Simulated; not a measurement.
The system is W.

```
W
1.0
     0.00000    2.03000    2.03000
     2.03000    0.00000    2.03000
     2.03000    2.03000    0.00000
W
1
Direct
  0.00000 0.00000 0.00000
```

This isn't the form of W at room conditions, which is bcc.

Base run:

- Program: an electronic-structure code
- Functional: PBEsol
- Potentials or basis: all-electron LAPW, scalar-relativistic
- Cutoff: 253 eV (chosen from the basis error)
- Basis error allowed: 0.001 eV/atom
- k mesh: 11 × 11 × 11
- Occupations: fermi-dirac, width 0.05 eV
- Spin: no spin polarisation

Its results: pressure -12.6 GPa.

Q: The run is repeated on the same cell with these changes: functional from PBEsol to r2SCAN. What comes out?

A: Pressure -9.3 GPa.

Wall times: PBEsol band structure, 9.2 s; r2SCAN band structure, 13 s. They ran on one thread of AMD EPYC 7R43 (Zen 3). This isn't a like-for-like benchmark. The hosts were shared with other jobs. The program was a development build.
